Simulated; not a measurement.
Computed with an electronic-structure code, DFT PBE, scalar-relativistic, plane waves, PAW. All cells share a 420 eV cutoff and Γ-centred k meshes spaced about 0.3 Å⁻¹ or finer (0.25 for metals, 2π included). No spin polarisation.

Temperature and zero-point effects are left out.

Two relaxed structures of LiPS₃:

A.

```
CELL_PARAMETERS angstrom
2.90764 -5.03777 0.00000
2.90764 5.03777 0.00000
-1.87569 0.00000 6.08911
ATOMIC_POSITIONS crystal
Li 0.15862 0.84138 0.50000
Li 0.84138 0.15862 0.50000
P 0.33342 0.66658 0.00000
P 0.66658 0.33342 0.00000
S 0.30369 0.30369 0.78925
S 0.69630 0.69630 0.21075
S 0.56629 0.93861 0.78556
S 0.06139 0.43371 0.21444
S 0.43371 0.06139 0.21444
S 0.93861 0.56629 0.78556
```

B.

```
CELL_PARAMETERS angstrom
2.91278 1.68169 5.94185
-2.91278 1.68169 5.94185
0.00000 -3.36339 5.94185
ATOMIC_POSITIONS crystal
Li 0.63704 0.63704 0.63704
Li 0.36296 0.36296 0.36296
P 0.83584 0.83584 0.83584
P 0.16416 0.16416 0.16416
S 0.04745 0.43579 0.79632
S 0.43579 0.79632 0.04745
S 0.79632 0.04745 0.43579
S 0.95254 0.56421 0.20367
S 0.56421 0.20367 0.95254
S 0.20367 0.95254 0.56421
```

Task: Which form is favoured at zero pressure, and by what margin per atom?

Result: B is lower, by 22 meV/atom. A has space group C2/m (No. 12), 17.8 Å³/atom and a gap of 0.57 eV on its mesh; B has space group R-3 (No. 148), 17.5 Å³/atom and a gap of 0.49 eV. Counting S atoms around Li and P (those within 1.25 times the shortest such distance or 1.15 times the sum of covalent radii; a plus sign parts nearer from farther groups), A has Li 6, P 6 and B has Li 3+3, P 6. Both come from trial cells of a structure search. A cell as deposited in COD, relaxed alike to C2/m, lies 196 meV/atom below the lower of the two.

Kohn–Sham gaps at this level usually fall short of measured ones. Cells relaxed within their symmetry can be saddle points.

Cost: 3 of the runs behind this (PBE cell relaxation; inputs of 10 atoms) took 1.7 to 3.2 min of wall time each, on one thread of Arm Neoverse V2. Launch command: `dft run input.yaml --threads 1 --pin off --max-ram 2560MiB --backend cpu --events-out ev --progress --plain --runs-dir out`. The hosts were shared, and the program was a development build.
